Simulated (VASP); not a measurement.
# Sb2S3 (Pnma) in VASP: notebook

Sb2S3 is run at these levels: PBE; tasks: single point.

Everything below comes from runs of VASP 6.6.1. Logs are shortened: lines on timing, memory, paths and dates and some standing lists are left out, and cuts for length are marked.

### Step 1. The cell of the first run

Symmetry: Pnma, No. 62, orthorhombic system. The conventional cell has a = 11.178 Å, b = 3.845 Å, c = 10.934 Å, α = 90.00°, β = 90.00°, γ = 90.00°. Sb (site symmetry m) has 7 S at 2.57 to 3.47 Å within 3.5 Å. Sb (site symmetry m) has 7 S at 2.50 to 3.29 Å within 3.3 Å. S (site symmetry m) has 4 Sb at 2.57 to 3.47 Å and 5 S at 3.31 to 3.57 Å within 3.6 Å. Within 3.3 Å of S (site symmetry m) lie 5 Sb at 2.50 to 3.02 Å. S (site symmetry m) has 5 Sb at 2.57 to 3.29 Å and 9 S at 3.31 to 3.96 Å within 4.0 Å.

### Step 2. Single point, PBE

Input file INCAR:

```
SYSTEM = Sb2S3
  PREC = Accurate
  ENCUT = 500
  EDIFF = 1E-6
  ISMEAR = 0
  SIGMA = 0.01
  LREAL = .False.
  LASPH = .True.
  NELM = 120
  ALGO = Normal
  ISIF = 2
  LWAVE = .False.
  LCHARG = .True.
  GGA = PE
  LELF = .True.
  LVHAR = .True.
  NBANDS = 72
  GGA_COMPAT = .False.
  LUSENCCL = .False.
```

Input file KPOINTS:

```
regular mesh
0
Gamma
  2 4 2
  0 0 0
```

Input file POSCAR:

```
Sb2S3
1.0
   11.1775086361      0.0000000000      0.0000000000
    0.0000000000      3.8446149737      0.0000000000
    0.0000000000      0.0000000000     10.9337208842
Sb S
8 12
Direct
    0.4786911157      0.2500000000      0.3263370021
    0.0213088843      0.7500000000      0.8263370021
    0.9786911157      0.2500000000      0.1736629979
    0.5213088843      0.7500000000      0.6736629979
    0.3456750825      0.7500000000      0.0343046072
    0.1543249175      0.2500000000      0.5343046072
    0.8456750825      0.7500000000      0.4656953928
    0.6543249175      0.2500000000      0.9656953928
    0.2888367417      0.2500000000      0.1936803317
    0.2111632583      0.7500000000      0.6936803317
    0.7888367417      0.2500000000      0.3063196683
    0.7111632583      0.7500000000      0.8063196683
    0.5504296536      0.7500000000      0.1267912156
    0.9495703464      0.2500000000      0.6267912156
    0.0504296536      0.7500000000      0.3732087844
    0.4495703464      0.2500000000      0.8732087844
    0.3753314178      0.7500000000      0.4414561785
    0.1246685822      0.2500000000      0.9414561785
    0.8753314178      0.7500000000      0.0585438215
    0.6246685822      0.2500000000      0.5585438215
```

Potentials or basis: VASP PAW PBE potentials, release 64 (Sb, S).

Started as:

```bash
$ cat potpaw_PBE.64/Sb/POTCAR potpaw_PBE.64/S/POTCAR > POTCAR
$ mpirun -np 1 vasp_std > vasp.out
```

OUTCAR:

```text
SYSTEM = Sb2S3
   PREC = Accurate
   ENCUT = 500
   EDIFF = 1E-6
   ISMEAR = 0
   LREAL = .False.
   LASPH = .True.
   NELM = 120
   ISIF = 2
   GGA = PE

 ion  position               nearest neighbor table
   1  0.479  0.250  0.326-   9 2.57  17 2.57  17 2.57  13 3.02  13 3.02  20 3.02
   2  0.021  0.750  0.826-  10 2.57  18 2.57  18 2.57  14 3.02  14 3.02  19 3.02
   3  0.979  0.250  0.174-  11 2.57  19 2.57  19 2.57  15 3.02  15 3.02  18 3.02
   4  0.521  0.750  0.674-  12 2.57  20 2.57  20 2.57  16 3.02  16 3.02  17 3.02
   5  0.346  0.750  0.034-  13 2.50   9 2.67   9 2.67  16 2.85  16 2.85
   6  0.154  0.250  0.534-  14 2.50  10 2.67  10 2.67  15 2.85  15 2.85
   7  0.846  0.750  0.466-  15 2.50  11 2.67  11 2.67  14 2.85  14 2.85
   8  0.654  0.250  0.966-  16 2.50  12 2.67  12 2.67  13 2.85  13 2.85
   9  0.289  0.250  0.194-   1 2.57   5 2.67   5 2.67
  10  0.211  0.750  0.694-   2 2.57   6 2.67   6 2.67
  11  0.789  0.250  0.306-   3 2.57   7 2.67   7 2.67
  12  0.711  0.750  0.806-   4 2.57   8 2.67   8 2.67
  13  0.550  0.750  0.127-   5 2.50   8 2.85   8 2.85   1 3.02   1 3.02
  14  0.950  0.250  0.627-   6 2.50   7 2.85   7 2.85   2 3.02   2 3.02
  15  0.050  0.750  0.373-   7 2.50   6 2.85   6 2.85   3 3.02   3 3.02
  16  0.450  0.250  0.873-   8 2.50   5 2.85   5 2.85   4 3.02   4 3.02
  17  0.375  0.750  0.441-   1 2.57   1 2.57   4 3.02
  18  0.125  0.250  0.941-   2 2.57   2 2.57   3 3.02
  19  0.875  0.750  0.059-   3 2.57   3 2.57   2 3.02
  20  0.625  0.250  0.559-   4 2.57   4 2.57   1 3.02

  LATTYP: Found a simple orthorhombic cell.
 ALAT       =     3.8446149737
 B/A-ratio  =     2.8439052958
 C/A-ratio  =     2.9073154822

  Lattice vectors:

 A1 = (   0.0000000000,   3.8446149737,   0.0000000000)
 A2 = (   0.0000000000,   0.0000000000,  10.9337208842)
 A3 = (  11.1775086361,   0.0000000000,   0.0000000000)

Analysis of symmetry for initial positions (statically):
=====================================================================
 Subroutine PRICEL returns:
 Original cell was already a primitive cell.

 Routine SETGRP: Setting up the symmetry group for a
 simple orthorhombic supercell.

 Subroutine GETGRP returns: Found  8 space group operations
 (whereof  2 operations were pure point group operations)
 out of a pool of  8 trial point group operations.

The static configuration has the point symmetry S_2 .
 The point group associated with its full space group is D_2h.

Analysis of symmetry for dynamics (positions and initial velocities):
=====================================================================
 Subroutine PRICEL returns:
 Original cell was already a primitive cell.

 Routine SETGRP: Setting up the symmetry group for a
 simple orthorhombic supercell.

 Subroutine GETGRP returns: Found  8 space group operations
 (whereof  2 operations were pure point group operations)
 out of a pool of  8 trial point group operations.

The dynamic configuration has the point symmetry S_2 .
 The point group associated with its full space group is D_2h.

 Subroutine INISYM returns: Found  8 space group operations
 (whereof  2 operations are pure point group operations),
 and found     1 'primitive' translations

----------------------------------------------------------------------------------------

                                     Primitive cell

  volume of cell :     469.8572

  direct lattice vectors                    reciprocal lattice vectors
    11.177508636  0.000000000  0.000000000     0.089465375  0.000000000  0.000000000
     0.000000000  3.844614974  0.000000000     0.000000000  0.260104069  0.000000000
     0.000000000  0.000000000 10.933720884     0.000000000  0.000000000  0.091460173

  length of vectors
    11.177508636  3.844614974 10.933720884     0.089465375  0.260104069  0.091460173

  position of ions in fractional coordinates (direct lattice)
     0.478691116  0.250000000  0.326337002
     0.021308884  0.750000000  0.826337002
     0.978691116  0.250000000  0.173662998
     0.521308884  0.750000000  0.673662998
     0.345675083  0.750000000  0.034304607
     0.154324917  0.250000000  0.534304607
[... 12 lines left out ...]
     0.875331418  0.750000000  0.058543822
     0.624668582  0.250000000  0.558543822

  ion indices of the primitive-cell ions
   primitive index   ion index
                 1           1
                 2           2
                 3           3
                 4           4
                 5           5
                 6           6
[... 12 lines left out ...]
                19          19
                20          20

----------------------------------------------------------------------------------------

 KPOINTS: regular mesh

Automatic generation of k-mesh.
 Grid dimensions read from file:
 generate k-points for:    2    4    2

 Generating k-lattice:

  Cartesian coordinates                     Fractional coordinates (reciprocal lattice)
     0.044732687  0.000000000  0.000000000     0.500000000  0.000000000  0.000000000
     0.000000000  0.065026017  0.000000000     0.000000000  0.250000000  0.000000000
     0.000000000  0.000000000  0.045730086     0.000000000  0.000000000  0.500000000

  Length of vectors
     0.044732687  0.065026017  0.045730086

  Shift w.r.t. Gamma in fractional coordinates (k-lattice)
     0.000000000  0.000000000  0.000000000

 Subroutine IBZKPT returns following result:
 ===========================================

 Found     12 irreducible k-points:

 Following reciprocal coordinates:
            Coordinates               Weight
  0.000000  0.000000  0.000000      1.000000
  0.500000  0.000000  0.000000      1.000000
  0.000000  0.250000  0.000000      2.000000
  0.500000  0.250000  0.000000      2.000000
  0.000000  0.500000  0.000000      1.000000
  0.500000  0.500000  0.000000      1.000000
  0.000000  0.000000  0.500000      1.000000
  0.500000  0.000000  0.500000      1.000000
  0.000000  0.250000  0.500000      2.000000
  0.500000  0.250000  0.500000      2.000000
  0.000000  0.500000  0.500000      1.000000
  0.500000  0.500000  0.500000      1.000000
   k-points           NKPTS =     12   k-points in BZ     NKDIM =     12   number of bands    NBANDS=     72
   number of dos      NEDOS =    301   number of ions     NIONS =     20
   total plane-waves  NPLWV = 188160
   dimension x,y,z NGX =    84 NGY =   28 NGZ =   80
   dimension x,y,z NGXF=   168 NGYF=   56 NGZF=  160
   ions per type =               8  12
   NGX,Y,Z   is equivalent  to a cutoff of  12.49, 12.11, 12.16 a.u.
   NGXF,Y,Z  is equivalent  to a cutoff of  24.99, 24.22, 24.33 a.u.
 SYSTEM =  Sb2S3
   PREC   = accura    normal or accurate (medium, high low for compatibility)
   ISTART =      0    job   : 0-new  1-cont  2-samecut
   ICHARG =      2    charge: 1-file 2-atom 10-const
   ISPIN  =      1    spin polarized calculation?
   LNONCOLLINEAR =      F non collinear calculations
   LSORBIT =      F    spin-orbit coupling
   LASPH  =      T    aspherical Exc in radial PAW
   ENCUT  =  500.0 eV  36.75 Ry    6.06 a.u.  20.38  7.01 19.93*2*pi/ulx,y,z
   NELM   =    120;   NELMIN=  2; NELMDL= -5     # of ELM steps
   EDIFF  = 0.1E-05   stopping-criterion for ELM
   LREAL  =      F    real-space projection
   EDIFFG = 0.1E-04   stopping-criterion for IOM
   NSW    =      0    number of steps for IOM
   IBRION =     -1    ionic relax: 0-MD 1-quasi-New 2-CG
   NFREE  =      0    steps in history (QN), initial steepest desc. (CG)
   ISIF   =      2    stress and relaxation
   ISYM   =      2    0-nonsym 1-usesym 2-fastsym
   POTIM  = 0.5000    time-step for ionic-motion
   TEBEG  =    0.0;   TEEND  =   0.0 temperature during run
   PSTRESS=    0.0 pullay stress
   NELECT =     112.0000    total number of electrons
   NUPDOWN=      -1.0000    fix difference up-down
   EMIN   =  10.00;   EMAX   =-10.00  energy-range for DOS
   EFERMI =   0.00;   METHOD = LEGACY
   ISMEAR =     0;   SIGMA  =   0.01  broadening in eV -4-tet -1-fermi 0-gaus
   EFERMI_NEDOS =   21; number of points for ismear=-14 and -15
   IALGO  =     38    algorithm
   IMIX   =      4    mixing-type and parameters
     AMIX     =   0.40;   BMIX     =  1.00
     AMIX_MAG =   1.60;   BMIX_MAG =  1.00
  volume/ion in A,a.u.               =      23.49       158.54
  Fermi-wavevector in a.u.,A,eV,Ry     =   1.015061  1.918188 14.018752  1.030349
  Thomas-Fermi vector in A             =   2.148325
   LORBIT       =      0    0 simple, 1 ext, 2 COOP (PROOUT), +10 PAW based schemes
   GGA     = PE    functional components
   LHFCALC =     F    Hartree Fock is set to
   AEXX    =    0.0000 exact exchange contribution
   IVDW    =     0    specifies the selected vdW correction
   LEPSILON=     F    determine dielectric tensor
   LRPA    =     F    only Hartree local field effects (RPA)
 non-spin polarized calculation
 Gauss-broadening in eV      SIGMA  =   0.01
  energy-cutoff  :      500.00
  volume of cell :      469.86
 maximum number of plane-waves:     12016
 NGX is ok and might be reduce to    84
   NGX = 41   NGY = 15   NGZ = 39

 number of electron     111.9999987 magnetization

 Free energy of the ion-electron system (eV)
  ---------------------------------------------------
  ext. energy  EPLUGINS =         0.00000000
  ---------------------------------------------------
  free energy    TOTEN  =       -87.44290154 eV

  energy without entropy =      -87.44290154  energy(sigma->0) =      -87.44290154

 E-fermi :   5.7501     XC(G=0):  -9.6377

 val. band max:        5.6959463239   @ k =   0.0000   0.0000   0.0000
 cond. band min:       6.9123692933   @ k =   0.0000   0.0000   0.0000
 fundamental gap:      1.2164229693
 Fermi energy:         5.7501480377

 k-point     1 :       0.0000    0.0000    0.0000
  band No.  band energies     occupation
      1      -8.6878      2.00000
      2      -8.3412      2.00000
      3      -7.8933      2.00000
      4      -7.7885      2.00000
      5      -7.7319      2.00000
      6      -7.4411      2.00000
[... 60 lines left out ...]
     67       8.4823      0.00000
     68       8.5704      0.00000
[... 779 lines left out ...]
     67       9.1387      0.00000
     68       9.1387      0.00000
 [bands above 68 left out]

------------------------ aborting loop because EDIFF is reached ----------------------------------------

  FORCE on cell =-STRESS in cart. coord.  units (eV):
  Direction    XX          YY          ZZ          XY          YZ          ZX
  --------------------------------------------------------------------------------------
  -------------------------------------------------------------------------------------
  Total        7.4587813      7.3312843      6.8417947      0.0000000      0.0000000      0.0000000
  in kB       25.4338791     24.9991243     23.3300017      0.0000000      0.0000000      0.0000000
  external PRESSURE =      24.5876684 kB  Pullay stress =       0.0000000 kB

 VOLUME and BASIS-vectors are now :
 -----------------------------------------------------------------------------
  energy-cutoff  :      500.00
  volume of cell :      469.86
      direct lattice vectors                 reciprocal lattice vectors
    11.177508636  0.000000000  0.000000000     0.089465375  0.000000000  0.000000000
     0.000000000  3.844614974  0.000000000     0.000000000  0.260104069  0.000000000
     0.000000000  0.000000000 10.933720884     0.000000000  0.000000000  0.091460173

 POSITION                                       TOTAL-FORCE (eV/Angst)
 -----------------------------------------------------------------------------------
      5.35057      0.96115      3.56808        -0.023155      0.000000      0.012464
      0.23818      2.88346      9.03494         0.023155     -0.000000      0.012464
     10.93933      0.96115      1.89878        -0.023155      0.000000     -0.012464
      5.82693      2.88346      7.36564         0.023155      0.000000     -0.012464
      3.86379      2.88346      0.37508         0.004840      0.000000      0.022380
      1.72497      0.96115      5.84194        -0.004840      0.000000      0.022380
[... 12 lines left out ...]
      9.78402      2.88346      0.64010         0.014076      0.000000      0.003725
      6.98224      0.96115      6.10696        -0.014076      0.000000      0.003725
 -----------------------------------------------------------------------------------
    total drift:                               -0.000000     -0.000000     -0.000000

  FREE ENERGIE OF THE ION-ELECTRON SYSTEM (eV)
  ---------------------------------------------------
  free  energy   TOTEN  =       -87.4429015413 eV

  energy  without entropy=      -87.4429015413  energy(sigma->0) =      -87.44290154
```

It took 1.9 min on 1 × NVIDIA H100 80GB with 1 thread of AMD EPYC 7R13 (Zen 3), shared host; peak memory 1.5 GiB.

Results:

```
Free energy            : -87.4429 eV
Pressure               : 2.5 GPa
Largest force          : 0.036 eV/Å
Band gap on the k mesh : 1.22 eV
```

Forces in eV/Å, atoms in the order of the input:
```
Sb  -0.023  0.000  0.012
Sb   0.023  0.000  0.012
Sb  -0.023  0.000 -0.012
Sb   0.023  0.000 -0.012
Sb   0.005  0.000  0.022
Sb  -0.005  0.000  0.022
Sb   0.005  0.000 -0.022
Sb  -0.005  0.000 -0.022
S    0.005  0.000 -0.035
S   -0.005  0.000 -0.035
S    0.005  0.000  0.035
S   -0.005  0.000  0.035
S    0.016  0.000  0.010
S   -0.016  0.000  0.010
S    0.016  0.000 -0.010
S   -0.016  0.000 -0.010
S    0.014  0.000 -0.004
S   -0.014  0.000 -0.004
S    0.014  0.000  0.004
S   -0.014  0.000  0.004
```

Levels at points of the mesh, in eV from the valence-band top:
```
           k point  band 52  band 53  band 54  band 55  band 56  band 57  band 58  band 59  band 60  band 61
(0.00, 0.00, 0.00)    -0.38    -0.29    -0.25    -0.16     0.00     1.22     1.52     1.54     1.86     2.14
(0.50, 0.00, 0.00)    -0.63    -0.19    -0.19    -0.06    -0.06     1.49     1.49     1.71     1.71     2.01
(0.00, 0.50, 0.00)    -1.08    -0.67    -0.67    -0.13    -0.13     1.94     1.94     2.17     2.17     2.32
(0.50, 0.50, 0.00)    -1.33    -0.41    -0.41    -0.41    -0.41     2.18     2.18     2.18     2.18     2.54
(0.00, 0.00, 0.50)    -0.66    -0.23    -0.23    -0.16    -0.16     1.25     1.25     2.05     2.05     2.23
(0.50, 0.00, 0.50)    -0.67    -0.36    -0.36    -0.36    -0.36     1.32     1.32     2.05     2.05     2.20
(0.00, 0.50, 0.50)    -1.26    -0.80    -0.80    -0.51    -0.51     1.75     1.75     1.95     1.95     2.96
(0.50, 0.50, 0.50)    -1.19    -0.84    -0.84    -0.84    -0.84     1.98     1.98     1.98     1.98     2.59
```

Caveat: spin-orbit coupling is left out, which moves the levels of the heavy elements.

### Step 3. Single point, PBE

This run uses another cell than the first one, of 24.37 Å³/atom.

Input file INCAR:

```
PREC = Accurate
ENCUT = 500
EDIFF = 1E-6
ISMEAR = 0
SIGMA = 0.01
LREAL = F
LASPH = T
NELM = 120
ALGO = Normal
ISIF = 2
LWAVE = F
LCHARG = F
GGA = PE
NBANDS = 72
GGA_COMPAT = F
LUSENCCL = F
```

Input file KPOINTS:

```
regular mesh
0
Gamma
  2 4 2
```

Input file POSCAR:

```
Sb2S3
1.0
   11.3110000000      0.0000000000      0.0000000000
    0.0000000000      3.8389000000      0.0000000000
    0.0000000000      0.0000000000     11.2230000000
Sb S
8 12
Direct
    0.4706100000      0.2500000000      0.3259500000
    0.0293900000      0.7500000000      0.8259500000
    0.9706100000      0.2500000000      0.1740500000
    0.5293900000      0.7500000000      0.6740500000
    0.3505900000      0.7500000000      0.0360200000
    0.1494100000      0.2500000000      0.5360200000
    0.8505900000      0.7500000000      0.4639800000
    0.6494100000      0.2500000000      0.9639800000
    0.2921400000      0.2500000000      0.1918100000
    0.2078600000      0.7500000000      0.6918100000
    0.7921400000      0.2500000000      0.3081900000
    0.7078600000      0.7500000000      0.8081900000
    0.5498000000      0.7500000000      0.1230000000
    0.9502000000      0.2500000000      0.6230000000
    0.0498000000      0.7500000000      0.3770000000
    0.4502000000      0.2500000000      0.8770000000
    0.3751000000      0.7500000000      0.4389000000
    0.1249000000      0.2500000000      0.9389000000
    0.8751000000      0.7500000000      0.0611000000
    0.6249000000      0.2500000000      0.5611000000
```

Potentials or basis: VASP PAW PBE potentials, release 64 (Sb, S).

Started as:

```bash
$ cat potpaw_PBE.64/Sb/POTCAR potpaw_PBE.64/S/POTCAR > POTCAR
$ mpirun -np 1 vasp_std > vasp.out
```

Wall time 1.8 min (1 × NVIDIA H100 80GB with 1 thread of AMD EPYC 7R13 (Zen 3), shared host); peak memory 1.6 GiB.

It converged, with:

| Property | Result |
| --- | --- |
| Free energy | -87.5859 eV |
| Pressure | 2.4 GPa |
| Largest force | 0.312 eV/Å |
| Band gap on the k mesh | 1.29 eV (least direct gap 1.38 eV) |

Forces in eV/Å, atoms in the order of the input:
```
Sb   0.306  0.000 -0.061
Sb  -0.306  0.000 -0.061
Sb   0.306  0.000  0.061
Sb  -0.306  0.000  0.061
Sb  -0.181  0.000 -0.172
Sb   0.181  0.000 -0.172
Sb  -0.181  0.000  0.172
Sb   0.181  0.000  0.172
S   -0.197  0.000 -0.085
S    0.197  0.000 -0.085
S   -0.197  0.000  0.085
S    0.197  0.000  0.085
S    0.267  0.000  0.160
S   -0.267  0.000  0.160
S    0.267  0.000 -0.160
S   -0.267  0.000 -0.160
S   -0.124  0.000  0.162
S    0.124  0.000  0.162
S   -0.124  0.000 -0.162
S    0.124  0.000 -0.162
```

Stress tensor (GPa, compression positive):
```
3.06 0.00 0.00
0.00 2.24 0.00
0.00 0.00 1.84
```

Levels at points of the mesh, in eV from the valence-band top:
| k point | band 53 | band 54 | band 55 | band 56 | band 57 | band 58 | band 59 | band 60 |
| --- | --- | --- | --- | --- | --- | --- | --- | --- |
| (0.00, 0.00, 0.00) | -0.22 | -0.22 | -0.20 | 0.00 | 1.40 | 1.53 | 1.56 | 1.77 |
| (0.50, 0.00, 0.00) | -0.21 | -0.21 | -0.04 | -0.04 | 1.51 | 1.51 | 1.76 | 1.76 |
| (0.00, 0.50, 0.00) | -0.68 | -0.68 | -0.24 | -0.24 | 2.17 | 2.17 | 2.24 | 2.24 |
| (0.50, 0.50, 0.00) | -0.47 | -0.47 | -0.47 | -0.47 | 2.23 | 2.23 | 2.23 | 2.23 |
| (0.00, 0.00, 0.50) | -0.21 | -0.21 | -0.09 | -0.09 | 1.29 | 1.29 | 2.09 | 2.09 |
| (0.50, 0.00, 0.50) | -0.36 | -0.36 | -0.25 | -0.25 | 1.32 | 1.32 | 2.09 | 2.09 |
| (0.00, 0.50, 0.50) | -0.75 | -0.75 | -0.51 | -0.51 | 1.85 | 1.85 | 2.17 | 2.17 |
| (0.50, 0.50, 0.50) | -0.81 | -0.81 | -0.81 | -0.81 | 2.08 | 2.08 | 2.08 | 2.08 |

Caveat: spin-orbit coupling is left out, which moves the levels of the heavy elements.
